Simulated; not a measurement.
Wanted: the native input for a run.

```
Task                : single point
Functional          : PBE
Potentials or basis : built-in PAW
Cutoff              : 420 eV (not typed: the program's choice for these potentials)
k mesh              : 10 × 9 × 6
Occupations         : fermi-dirac, width 0.05 eV
Spin                : no spin polarisation
```

The system is Ta2O5.

```
Ta O
1.0
     3.67700    0.00000    0.00000
     0.00000    3.89700    0.00000
     0.00000    0.00000    6.21700
Ta O
2 5
Direct
  0.00000 0.00000 0.00000
  0.50000 0.00000 0.50000
  0.00000 0.50000 0.00000
  0.50000 0.00000 0.00000
  0.50000 0.50000 0.50000
  0.00000 0.00000 0.68100
  0.00000 0.00000 0.31900
```

One way to write it, as run:

input.yaml

```yaml
crystal:
  lattice:
    - [3.677, 0.0, 0.0]
    - [0.0, 3.897, 0.0]
    - [0.0, 0.0, 6.217]
  atoms:
    - { symbol: Ta, position: [0.0, 0.0, 0.0] }
    - { symbol: Ta, position: [0.5, 0.0, 0.5] }
    - { symbol: O, position: [0.0, 0.5, 0.0] }
    - { symbol: O, position: [0.5, 0.0, 0.0] }
    - { symbol: O, position: [0.5, 0.5, 0.5] }
    - { symbol: O, position: [0.0, 0.0, 0.681] }
    - { symbol: O, position: [0.0, 0.0, 0.319] }
hamiltonian:
  xc: pbe
  pseudopotentials: { kind: paw }
kpoints:
  mp_grid: { grid: [10, 9, 6] }
scf:
  occupations: { method: fermi_dirac, width: 0.05 }
output:
  forces: true
  stress: true
  eigenvalues: true
```

Potentials or basis: built-in PAW.

Launch:

```bash
$ dft run input.yaml --threads 4 --pin off --max-ram 11264MiB --backend cpu --events-out ev --progress --plain --runs-dir out
```

It gave:

```json
{
 "Pressure": "8.6 GPa",
 "Largest force": "0.848 eV/Å",
 "Band gap on the k mesh": "0.26 eV, indirect (least direct gap 0.43 eV)"
}
```

Caveat: odd divisions of the mesh miss points on the zone boundary, where band edges often lie, so the gap on the mesh can be too wide; the pressure holds a Pulay correction of +0.7 GPa for the finite cutoff; spin-orbit coupling is left out, which moves the levels of the heavy elements.

Wall time 5.3 s on 4 threads of Arm Neoverse V2, on a shared host, peak memory 0.55 GiB.
